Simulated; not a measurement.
Space group R3m:H (No. 160). a = 3.375 Å, b = 3.375 Å, c = 19.300 Å, α = 90.00°, β = 90.00°, γ = 120.00°
```
atom site symmetry x y z
  Zr    3a        3m  0.0000  0.0000  0.0001
  Cl    3a        3m  0.3333  0.6667  0.0888
  Cl    3a        3m  0.0000  0.0000  0.2448
```

Equation of state of this ZrCl$_{2}$ structure (not necessarily the ground state), with shape and atoms relaxed at each volume where symmetry leaves them free. The calculation used an electronic-structure code, DFT PBE+D3(BJ), scalar-relativistic, plane waves, PAW.

Settings: cutoff 420 eV, Γ-centred mesh 9×9×9 on the computed 3-atom cell, Gaussian smearing of 0.02 eV; no spin polarisation.

```tsv
V (Å³/atom)	E − E(largest V) (meV/atom)	P (GPa)	gap on mesh (eV)
18.612	34.26	7.24	0.76
19.247	10.93	4.64	0.78
19.881	-3.28	2.61	0.80
20.516	-10.48	1.08	0.81
21.150	-12.51	0.00	0.82
21.785	-10.91	-0.75	0.84
22.419	-7.02	-1.19	0.84
23.266	0.00	-1.43	0.85
```

Problem. Fit a third-order Birch–Murnaghan equation to E(V).

Solution. V0 = 21.16 Å³/atom, B0 = 29 GPa, B0' = 11.7. B0' is unusual or poorly fixed by this range.

Wall times with 3 atoms in the input, where recorded: PBE+D3(BJ) fixed-volume relaxation (7 runs), 36 to 50 s each; PBE+D3(BJ) cell relaxation, 53 s. They ran on one thread of Arm Neoverse V1. The times give a sense of scale, and aren't a controlled comparison. The hosts were shared, and the program was a development build.
